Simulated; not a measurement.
**TaN: the effect of functional**

The system is TaN.

```xyz
2
Lattice="2.9575 0.0000 0.0000 -1.4787 2.5612 0.0000 0.0000 0.0000 2.9021" Properties=species:S:1:pos:R:3 pbc="T T T"
Ta    0.0000    0.0000    1.4510
N     1.4787    0.8537    0.0000
```

The cell isn't the ideal one: volume scaled by 1.02.

Alike in all runs:

```yaml
Program: an electronic-structure code
Task: single point
Potentials_or_basis: all-electron LAPW, scalar-relativistic
Basis_error_allowed: 0.001 eV/atom
k_mesh: 10 × 10 × 9
Occupations: fermi-dirac, width 0.05 eV
Spin: no spin polarisation
```

| functional | cutoff | pressure (GPa) |
| --- | --- | --- |
| LDA | 344 eV (chosen from the basis error) | ? |
| PBEsol | 344 eV (chosen from the basis error) | -11.2 |
| r2SCAN | 345 eV (chosen from the basis error) | -6.9 |

Q: What does the run with functional LDA give?

A: Pressure -17.7 GPa.

Runs at the PBE level aren't shown here.

Wall times with 2 atoms in the input: LDA single point, 24 s; PBEsol single point, 29 s; r2SCAN single point, 38 s. They ran on one thread of AMD EPYC 7R13 (Zen 3). The times give a sense of scale, and aren't a controlled comparison. The hosts were shared with other jobs. The program was a development build.
